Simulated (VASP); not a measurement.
**BaZn under changes of volume**

One of the cells (34.600 Å³/atom); the others are scaled copies at fixed shape and fractional positions:

```xyz
2
Lattice="4.1055 0.0000 0.0000 0.0000 4.1055 0.0000 0.0000 0.0000 4.1055" Properties=species:S:1:pos:R:3 pbc="T T T"
Ba    0.0000    0.0000    0.0000
Zn    2.0528    2.0528    2.0528
```

The cell comes from a database or a generator and needn't be the stable form of this composition.

| Property | Result |
| --- | --- |
| Program | VASP 6.6.1 |
| Functional | PBE |
| Potentials or basis | VASP PAW PBE potentials, release 64 (Ba_sv, Zn) |
| Cutoff | 520 eV |
| k mesh | 7 × 7 × 7 |
| Occupations | fermi-dirac, width 0.05 eV |
| Spin | no spin polarisation |

```tsv
volume (Å³/atom)	energy over the lowest point (meV/atom)	pressure (GPa)
31.886	?	?
32.565	12.70	1.8
33.243	6.38	1.2
34.600	0.22	0.2
35.278	0.00	-0.2
35.957	1.45	-0.5
```

Question: What does the run at 31.886 Å³/atom give?

Answer: Energy over the lowest point 21.48 meV/atom; pressure 2.4 GPa.

Worked out: A Birch-Murnaghan fit of order 3 (a polynomial in V^(-2/3)) to the other rows has its minimum at 35.02 Å³/atom with B0 = V·E''(V) = 21 GPa and B' = 3.9. It gives 21.49 meV/atom at 31.886 Å³/atom, against the run's 21.48, and -dE/dV = 2.4 GPa, against 2.4.

Energies are extrapolated to zero smearing.

Run times: 4 timed runs behind this (PBE equation of state; inputs of 2 atoms) took 17 to 18 s of wall time each, on one MPI rank of Intel Xeon Platinum 8488C (Sapphire Rapids). Launch command: `mpirun -np 1 vasp_std > vasp.out`. The hosts were shared with other jobs.
